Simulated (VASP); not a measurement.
# BeH2O2 (Behoite) (P2_12_12_1) in VASP: single point with PBE

Aim: the single point of BeH2O2 (Behoite) with PBE.

Everything below comes from runs of VASP 6.6.1. Logs are shortened: lines on timing, memory, paths and dates and some standing lists are left out, and cuts for length are marked.

## 1. The structure

Symmetry: P2_12_12_1, No. 19, orthorhombic system. The conventional cell has a = 4.534 Å, b = 4.625 Å, c = 7.038 Å, α = 90.00°, β = 90.00°, γ = 90.00°. Around Be (site symmetry 1) lie 4 O at 1.63 to 1.66 Å. H (site symmetry 1) is surrounded by 1 O at 0.99 Å. H (site symmetry 1) has 1 O at 0.99 Å as nearest neighbours. O (site symmetry 1) has 1 H at 0.99 Å as nearest neighbours. O (site symmetry 1) has 1 H at 0.99 Å as nearest neighbours.

## 2. Single point, PBE

INCAR

```
SYSTEM = BeH2O2
PREC = Accurate ; ENCUT = 520
EDIFF = 1E-6 ; ISMEAR = -1
SIGMA = 0.02 ; LREAL = Auto
LASPH = .TRUE. ; NELM = 100
ALGO = Fast ; ISIF = 2
LWAVE = .FALSE. ; LCHARG = .TRUE.
GGA = PE ; LELF = .TRUE.
LVHAR = .TRUE. ; NBANDS = 48
```

KPOINTS

```
regular mesh
0
G
  4 4 3
  0 0 0
```

POSCAR

```
BeH2O2
1.0
    4.5336000000      0.0000000000      0.0000000000
    0.0000000000      4.6255000000      0.0000000000
    0.0000000000      0.0000000000      7.0384000000
Be H O
4 8 8
Direct
    0.0425736908      0.6926739946      0.6260051387
    0.4574263092      0.3073260054      0.1260051387
    0.5425736908      0.8073260054      0.3739948613
    0.9574263092      0.1926739946      0.8739948613
    0.2763674499      0.0904062207      0.5789749294
    0.2236325501      0.9095937793      0.0789749294
    0.7763674499      0.4095937793      0.4210250706
    0.7236325501      0.5904062207      0.9210250706
    0.3531529090      0.4113946968      0.7852051977
    0.1468470910      0.5886053032      0.2852051977
    0.8531529090      0.0886053032      0.2147948023
    0.6468470910      0.9113946968      0.7147948023
    0.1715263112      0.1139126132      0.0563364873
    0.3284736888      0.8860873868      0.5563364873
    0.6715263112      0.3860873868      0.9436635127
    0.8284736888      0.6139126132      0.4436635127
    0.1561588597      0.3944793423      0.7260382934
    0.3438411403      0.6055206577      0.2260382934
    0.6561588597      0.1055206577      0.2739617066
    0.8438411403      0.8944793423      0.7739617066
```

Potentials or basis: VASP PAW PBE potentials, release 64 (Be, H, O).

Launch:

```sh
> cat potpaw_PBE.64/Be/POTCAR potpaw_PBE.64/H/POTCAR potpaw_PBE.64/O/POTCAR > POTCAR
> mpirun -np 1 vasp_std > vasp.out
```

OUTCAR:

```text
SYSTEM = BeH2O2
   PREC = Accurate
   ENCUT = 520
   EDIFF = 1E-6
   ISMEAR = -1
   LREAL = Auto
   LASPH = .TRUE.
   NELM = 100
   ISIF = 2
   GGA = PE

 ion  position               nearest neighbor table
   1  0.043  0.693  0.626-  17 1.63  14 1.65  16 1.65  20 1.66
   2  0.457  0.307  0.126-  18 1.63  13 1.65  15 1.65  19 1.66
   3  0.543  0.807  0.374-  19 1.63  16 1.65  14 1.65  18 1.66
   4  0.957  0.193  0.874-  20 1.63  15 1.65  13 1.65  17 1.66
   5  0.276  0.090  0.579-  14 0.99
   6  0.224  0.910  0.079-  13 0.99
   7  0.776  0.410  0.421-  16 0.99
   8  0.724  0.590  0.921-  15 0.99
   9  0.353  0.411  0.785-  17 0.99
  10  0.147  0.589  0.285-  18 0.99
  11  0.853  0.089  0.215-  19 0.99
  12  0.647  0.911  0.715-  20 0.99
  13  0.172  0.114  0.056-   6 0.99   2 1.65   4 1.65
  14  0.328  0.886  0.556-   5 0.99   1 1.65   3 1.65
  15  0.672  0.386  0.944-   8 0.99   4 1.65   2 1.65
  16  0.828  0.614  0.444-   7 0.99   3 1.65   1 1.65
  17  0.156  0.394  0.726-   9 0.99   1 1.63   4 1.66
  18  0.344  0.606  0.226-  10 0.99   2 1.63   3 1.66
  19  0.656  0.106  0.274-  11 0.99   3 1.63   2 1.66
  20  0.844  0.894  0.774-  12 0.99   4 1.63   1 1.66

  LATTYP: Found a simple orthorhombic cell.
 ALAT       =     4.5336000000
 B/A-ratio  =     1.0202708664
 C/A-ratio  =     1.5524969119

  Lattice vectors:

 A1 = (   4.5336000000,   0.0000000000,   0.0000000000)
 A2 = (   0.0000000000,   4.6255000000,   0.0000000000)
 A3 = (   0.0000000000,   0.0000000000,   7.0384000000)

Analysis of symmetry for initial positions (statically):
=====================================================================
 Subroutine PRICEL returns:
 Original cell was already a primitive cell.

 Routine SETGRP: Setting up the symmetry group for a
 simple orthorhombic supercell.

 Subroutine GETGRP returns: Found  4 space group operations
 (whereof  1 operations were pure point group operations)
 out of a pool of  8 trial point group operations.

The static configuration has the point symmetry C_1 .
 The point group associated with its full space group is D_2 .

Analysis of symmetry for dynamics (positions and initial velocities):
=====================================================================
 Subroutine PRICEL returns:
 Original cell was already a primitive cell.

 Routine SETGRP: Setting up the symmetry group for a
 simple orthorhombic supercell.

 Subroutine GETGRP returns: Found  4 space group operations
 (whereof  1 operations were pure point group operations)
 out of a pool of  8 trial point group operations.

The dynamic configuration has the point symmetry C_1 .
 The point group associated with its full space group is D_2 .

 Subroutine INISYM returns: Found  4 space group operations
 (whereof  1 operations are pure point group operations),
 and found     1 'primitive' translations

----------------------------------------------------------------------------------------

                                     Primitive cell

  volume of cell :     147.5964

  direct lattice vectors                    reciprocal lattice vectors
     4.533600000  0.000000000  0.000000000     0.220575260  0.000000000  0.000000000
     0.000000000  4.625500000  0.000000000     0.000000000  0.216192844  0.000000000
     0.000000000  0.000000000  7.038400000     0.000000000  0.000000000  0.142077745

  length of vectors
     4.533600000  4.625500000  7.038400000     0.220575260  0.216192844  0.142077745

  position of ions in fractional coordinates (direct lattice)
     0.042573691  0.692673995  0.626005139
     0.457426309  0.307326005  0.126005139
     0.542573691  0.807326005  0.373994861
     0.957426309  0.192673995  0.873994861
     0.276367450  0.090406221  0.578974929
     0.223632550  0.909593779  0.078974929
[... 12 lines left out ...]
     0.656158860  0.105520658  0.273961707
     0.843841140  0.894479342  0.773961707

  ion indices of the primitive-cell ions
   primitive index   ion index
                 1           1
                 2           2
                 3           3
                 4           4
                 5           5
                 6           6
[... 12 lines left out ...]
                19          19
                20          20

----------------------------------------------------------------------------------------

 KPOINTS: regular mesh

Automatic generation of k-mesh.
 Grid dimensions read from file:
 generate k-points for:    4    4    3

 Generating k-lattice:

  Cartesian coordinates                     Fractional coordinates (reciprocal lattice)
     0.055143815  0.000000000  0.000000000     0.250000000  0.000000000  0.000000000
     0.000000000  0.054048211  0.000000000     0.000000000  0.250000000  0.000000000
     0.000000000  0.000000000  0.047359248     0.000000000  0.000000000  0.333333333

  Length of vectors
     0.055143815  0.054048211  0.047359248

  Shift w.r.t. Gamma in fractional coordinates (k-lattice)
     0.000000000  0.000000000  0.000000000

 Subroutine IBZKPT returns following result:
 ===========================================

 Found     18 irreducible k-points:

 Following reciprocal coordinates:
            Coordinates               Weight
  0.000000  0.000000  0.000000      1.000000
  0.250000  0.000000  0.000000      2.000000
  0.500000  0.000000  0.000000      1.000000
  0.000000  0.250000  0.000000      2.000000
  0.250000  0.250000  0.000000      4.000000
  0.500000  0.250000  0.000000      2.000000
[... 10 lines left out ...]
  0.250000  0.500000  0.333333      4.000000
  0.500000  0.500000  0.333333      2.000000
   k-points           NKPTS =     18   k-points in BZ     NKDIM =     18   number of bands    NBANDS=     48
   number of dos      NEDOS =    301   number of ions     NIONS =     20
   total plane-waves  NPLWV =  69984
   dimension x,y,z NGX =    36 NGY =   36 NGZ =   54
   dimension x,y,z NGXF=    72 NGYF=   72 NGZF=  108
   ions per type =               4   8   8
   NGX,Y,Z   is equivalent  to a cutoff of  13.20, 12.94, 12.75 a.u.
   NGXF,Y,Z  is equivalent  to a cutoff of  26.40, 25.88, 25.51 a.u.
 SYSTEM =  BeH2O2
   PREC   = accura    normal or accurate (medium, high low for compatibility)
   ISTART =      0    job   : 0-new  1-cont  2-samecut
   ICHARG =      2    charge: 1-file 2-atom 10-const
   ISPIN  =      1    spin polarized calculation?
   LNONCOLLINEAR =      F non collinear calculations
   LSORBIT =      F    spin-orbit coupling
   LASPH  =      T    aspherical Exc in radial PAW
   ENCUT  =  520.0 eV  38.22 Ry    6.18 a.u.   8.43  8.60 13.09*2*pi/ulx,y,z
   NELM   =    100;   NELMIN=  2; NELMDL= -5     # of ELM steps
   EDIFF  = 0.1E-05   stopping-criterion for ELM
   LREAL  =      T    real-space projection
   EDIFFG = 0.1E-04   stopping-criterion for IOM
   NSW    =      0    number of steps for IOM
   IBRION =     -1    ionic relax: 0-MD 1-quasi-New 2-CG
   NFREE  =      0    steps in history (QN), initial steepest desc. (CG)
   ISIF   =      2    stress and relaxation
   ISYM   =      2    0-nonsym 1-usesym 2-fastsym
   POTIM  = 0.5000    time-step for ionic-motion
   TEBEG  =    0.0;   TEEND  =   0.0 temperature during run
   PSTRESS=    0.0 pullay stress
   NELECT =      64.0000    total number of electrons
   NUPDOWN=      -1.0000    fix difference up-down
   EMIN   =  10.00;   EMAX   =-10.00  energy-range for DOS
   EFERMI =   0.00;   METHOD = LEGACY
   ISMEAR =    -1;   SIGMA  =   0.02  broadening in eV -4-tet -1-fermi 0-gaus
   EFERMI_NEDOS =   21; number of points for ismear=-14 and -15
   IALGO  =     68    algorithm
   IMIX   =      4    mixing-type and parameters
     AMIX     =   0.40;   BMIX     =  1.00
     AMIX_MAG =   1.60;   BMIX_MAG =  1.00
  volume/ion in A,a.u.               =       7.38        49.80
  Fermi-wavevector in a.u.,A,eV,Ry     =   1.239109  2.341577 20.890268  1.535391
  Thomas-Fermi vector in A             =   2.373606
   LORBIT       =      0    0 simple, 1 ext, 2 COOP (PROOUT), +10 PAW based schemes
   GGA     = PE    functional components
   LHFCALC =     F    Hartree Fock is set to
   AEXX    =    0.0000 exact exchange contribution
   IVDW    =     0    specifies the selected vdW correction
   LEPSILON=     F    determine dielectric tensor
   LRPA    =     F    only Hartree local field effects (RPA)
 non-spin polarized calculation
 RMM-DIIS sequential band-by-band and
  energy-cutoff  :      520.00
  volume of cell :      147.60
 maximum number of plane-waves:      3997
 NGX is ok and might be reduce to    36
   NGX = 17   NGY = 17   NGZ = 27

 number of electron      63.9999988 magnetization

 Free energy of the ion-electron system (eV)
  ---------------------------------------------------
  ext. energy  EPLUGINS =         0.00000000
  ---------------------------------------------------
  free energy    TOTEN  =      -116.32846778 eV

  energy without entropy =     -116.32846778  energy(sigma->0) =     -116.32846778

 E-fermi :   0.1282     XC(G=0):  -9.2324

 val. band max:       -0.3804398967   @ k =   0.0000   0.0000   0.0000
 cond. band min:       5.3408413600   @ k =   0.0000   0.0000   0.0000
 fundamental gap:      5.7212812567
 Fermi energy:         0.1282479632

 k-point     1 :       0.0000    0.0000    0.0000
  band No.  band energies     occupation
      1     -19.0076      2.00000
      2     -18.3186      2.00000
      3     -18.0780      2.00000
      4     -17.6904      2.00000
      5     -17.6517      2.00000
      6     -17.6287      2.00000
[... 36 lines left out ...]
     43      12.8516      0.00000
     44      13.0435      0.00000

 k-point     2 :       0.2500    0.0000    0.0000
  band No.  band energies     occupation
      1     -18.8526      2.00000
      2     -18.2334      2.00000
      3     -18.0082      2.00000
      4     -17.9497      2.00000
      5     -17.6992      2.00000
      6     -17.6203      2.00000
[... 744 lines left out ...]
 k-point    18 :       0.5000    0.5000    0.3333
  band No.  band energies     occupation
      1     -18.1180      2.00000
      2     -18.1180      2.00000
      3     -18.0783      2.00000
      4     -18.0783      2.00000
      5     -17.6853      2.00000
      6     -17.6853      2.00000
[... 36 lines left out ...]
     43      11.9367      0.00000
     44      11.9368      0.00000
 [bands above 44 left out]

------------------------ aborting loop because EDIFF is reached ----------------------------------------

  FORCE on cell =-STRESS in cart. coord.  units (eV):
  Direction    XX          YY          ZZ          XY          YZ          ZX
  --------------------------------------------------------------------------------------
  -------------------------------------------------------------------------------------
  Total        0.4192007      1.4971014      0.3316972      0.0000000      0.0000000      0.0000000
  in kB        4.5504754     16.2512199      3.6006138      0.0000000      0.0000000      0.0000000
  external PRESSURE =       8.1341030 kB  Pullay stress =       0.0000000 kB

 VOLUME and BASIS-vectors are now :
 -----------------------------------------------------------------------------
  energy-cutoff  :      520.00
  volume of cell :      147.60
      direct lattice vectors                 reciprocal lattice vectors
     4.533600000  0.000000000  0.000000000     0.220575260  0.000000000  0.000000000
     0.000000000  4.625500000  0.000000000     0.000000000  0.216192844  0.000000000
     0.000000000  0.000000000  7.038400000     0.000000000  0.000000000  0.142077745

 POSITION                                       TOTAL-FORCE (eV/Angst)
 -----------------------------------------------------------------------------------
      0.19301      3.20396      4.40607         0.003488     -0.014174      0.001513
      2.07379      1.42154      0.88687        -0.003488      0.014174      0.001513
      2.45981      3.73429      2.63233         0.003488      0.014174     -0.001513
      4.34059      0.89121      6.15153        -0.003488     -0.014174     -0.001513
      1.25294      0.41817      4.07506        -0.019755      0.086989      0.020346
      1.01386      4.20733      0.55586         0.019755     -0.086989      0.020346
[... 12 lines left out ...]
      2.97476      0.48809      1.92825        -0.054919      0.006782      0.029827
      3.82564      4.13741      5.44745         0.054919     -0.006782      0.029827
 -----------------------------------------------------------------------------------
    total drift:                               -0.000000      0.000000      0.000000

  FREE ENERGIE OF THE ION-ELECTRON SYSTEM (eV)
  ---------------------------------------------------
  free  energy   TOTEN  =      -116.3284677831 eV

  energy  without entropy=     -116.3284677831  energy(sigma->0) =     -116.32846778
```

Wall time 84 s (1 thread of Intel Xeon 6975P-C (Granite Rapids), shared host); peak memory 0.29 GiB.

Results:

```yaml
Free_energy: -116.3285 eV
Pressure: 0.8 GPa
Largest_force: 0.092 eV/Å
Band_gap_on_the_k_mesh: 5.72 eV, direct
```

Forces in eV/Å, atoms in the order of the input:
```
Be   0.003 -0.014  0.002
Be  -0.003  0.014  0.002
Be   0.003  0.014 -0.002
Be  -0.003 -0.014 -0.002
H   -0.020  0.087  0.020
H    0.020 -0.087  0.020
H   -0.020 -0.087 -0.020
H    0.020  0.087 -0.020
H    0.086  0.000  0.035
H   -0.086  0.000  0.035
H    0.086  0.000 -0.035
H   -0.086  0.000 -0.035
O   -0.018  0.052 -0.008
O    0.018 -0.052 -0.008
O   -0.018 -0.052  0.008
O    0.018  0.052  0.008
O   -0.055 -0.007 -0.030
O    0.055  0.007 -0.030
O   -0.055  0.007  0.030
O    0.055 -0.007  0.030
```

PBE gaps usually lie below the measured ones, often by a third to a half.
